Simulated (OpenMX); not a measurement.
Set up this calculation in OpenMX 3.8.5, as the native input.

```
Task                : band structure
Functional          : PBE
Potentials or basis : OpenMX 2013 PBE set, Sn7.0-s3p2d2, S7.0-s2p2d1f1, grid cutoff 500 Ry
k mesh              : 7 × 7 × 5
Occupations         : fermi-dirac, width 0.05 eV
Spin                : non-collinear spin, zero start, spin-orbit coupling
Starting moments    : [[0.0, 0.0, 0.0], [0.0, 0.0, 0.0], [0.0, 0.0, 0.0]] μB
Mixing scheme       : rmm-diisk
SCF threshold       : 1e-07 Ha
Solver              : band
Max SCF cycles      : 100
```

Crystal: SnS2 (Berndtite-2T).

```
CELL_PARAMETERS angstrom
3.63900 0.00000 0.00000
-1.81950 3.15147 0.00000
0.00000 0.00000 5.86800
ATOMIC_POSITIONS crystal
Sn 0.00000 0.00000 0.00000
S 0.66667 0.33333 0.75000
S 0.33333 0.66667 0.25000
```

One way to write it, as run:

SnS2.dat

```
System.CurrrentDirectory             ./
System.Name                          SnS2
DATA.PATH                            ./DFT_DATA13
level.of.stdout                      1
level.of.fileout                     1
Species.Number                       2
<Definition.of.Atomic.Species
  Sn  Sn7.0-s3p2d2           Sn_PBE13
  S   S7.0-s2p2d1f1          S_PBE13
Definition.of.Atomic.Species>

Atoms.Number                         3
Atoms.SpeciesAndCoordinates.Unit     FRAC
<Atoms.SpeciesAndCoordinates
    1  Sn    0.0000000000    0.0000000000    0.0000000000   7.000  7.000     0.00    0.00    0.00    0.00  0  off
    2  S     0.6666666667    0.3333333333    0.7500000000   3.000  3.000     0.00    0.00    0.00    0.00  0  off
    3  S     0.3333333333    0.6666666667    0.2500000000   3.000  3.000     0.00    0.00    0.00    0.00  0  off
Atoms.SpeciesAndCoordinates>

Atoms.UnitVectors.Unit               Ang
<Atoms.UnitVectors
     3.6390000000    0.0000000000    0.0000000000
    -1.8195000000    3.1514664444    0.0000000000
     0.0000000000    0.0000000000    5.8680000000
Atoms.UnitVectors>

scf.XcType                           GGA-PBE
scf.SpinPolarization                 nc
scf.SpinOrbit.Coupling               on
scf.ElectronicTemperature            580.226
scf.energycutoff                     500.0
scf.maxIter                          100
scf.EigenvalueSolver                 band
scf.Kgrid                            7 7 5
scf.Mixing.Type                      rmm-diisk
scf.Init.Mixing.Weight               0.05
scf.Min.Mixing.Weight                0.001
scf.Max.Mixing.Weight                0.3
scf.Mixing.History                   25
scf.Mixing.StartPulay                8
scf.criterion                        1.0e-7
MD.Type                              nomd
Band.dispersion                      on
Band.Nkpath                          9
<Band.kpath
   17   0.000000  0.000000  0.000000    0.500000  0.000000  0.000000  G M
   10   0.500000  0.000000  0.000000    0.333333  0.333333  0.000000  M K
   20   0.333333  0.333333  0.000000    0.000000  0.000000  0.000000  K G
    9   0.000000  0.000000  0.000000    0.000000  0.000000  0.500000  G A
   17   0.000000  0.000000  0.500000    0.500000  0.000000  0.500000  A L
   10   0.500000  0.000000  0.500000    0.333333  0.333333  0.500000  L H
   20   0.333333  0.333333  0.500000    0.000000  0.000000  0.500000  H A
    9   0.500000  0.000000  0.500000    0.500000  0.000000  0.000000  L M
    9   0.333333  0.333333  0.000000    0.333333  0.333333  0.500000  K H
Band.kpath>
```

Potentials or basis: OpenMX 2013 PBE set, Sn7.0-s3p2d2, S7.0-s2p2d1f1, grid cutoff 500 Ry.

The run is started by

```sh
$ openmx SnS2.dat -nt 1 > SnS2.std
```

It gave:

- Largest force: 0.669 eV/Å
- Band gap on the k mesh: 1.42 eV, indirect (least direct gap 1.93 eV)
- Band gap along the path: 1.41 eV, indirect (least direct gap 1.95 eV)
- Net moment: 0.00 μB per cell
- Mulliken charges: Sn +0.77; S -0.38 e

Caveat: Mulliken charges move with the basis; total energies with and without spin-orbit coupling shouldn't be compared in this program; the basis of atomic orbitals isn't converged, which shifts pressures, moduli and gaps.

Run time: 5.8 min on 1 thread of Intel(R) Xeon(R) 6975P-C (Granite Rapids), with other jobs on the host, peak memory 1.6 GiB.
